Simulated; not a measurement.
Input of a run:

File input.yaml:

```yaml
crystal:
  lattice:
    - [3.30558441, 0.0, 0.0]
    - [0.0, 3.30558441, 0.0]
    - [0.0, 0.0, 3.30558441]
  atoms:
    - { symbol: Hf, position: [0.0, 0.0, 0.0] }
    - { symbol: Pd, position: [0.5, 0.5, 0.5] }
hamiltonian:
  xc: lda
  pseudopotentials: { kind: paw }
kpoints:
  mp_grid: { grid: [8, 8, 8] }
scf:
  occupations: { method: fermi_dirac, width: 0.05 }
output:
  forces: true
  stress: true
  write_density: true
  write_potential: true
  elf: true
  volumetric_format: npy
relax:
  f_tol: 0.01
  max_steps: 40
  cell: { stress_tol: 0.05 }
```

Potentials or basis: built-in PAW.

Launch:

```sh
$ dft run input.yaml --threads 2 --pin off --max-ram 5632MiB --backend cpu --events-out ev --progress --plain --runs-dir out
```

What does it give for the relaxed cell?

a = 3.257 Å, b = 3.257 Å, c = 3.257 Å, α = 90.00°, β = 90.00°, γ = 90.00°.

What does it give for the space group after relaxing (to 0.05 Å)?

Pm-3m (No. 221).

What does it give for the relaxed volume?

17.27 Å³/atom.

What does it give for the band gap on the k mesh?

None (metal or under the smearing width).

The path:
```tsv
step	energy change (eV)	largest force (eV/Å)	volume (Å³)
1	0.0000	0.0000	36.12
2	-0.0366	0.0000	34.78
3	-0.0376	0.0000	34.52
4	-0.0376	0.0000	34.54
5	-0.0373	0.0000	34.54
```

Caveat: the plane-wave basis is chosen anew once the cell has moved, so the energies of steps on either side of that aren't comparable; the PAW data sets come from PBE, with cores solved anew for the run's functional, which leaves a small shift of forces and pressure. The run has no spin-orbit coupling, so splittings on Hf are missing.

Time and hardware: the LDA cell relaxation behind this (2 atoms in its input) took 2.6 s on 2 threads of AMD EPYC 9R45 (Zen 5), with a peak memory of 0.41 GiB. The host was shared, so the time is rough. The program was a development build.
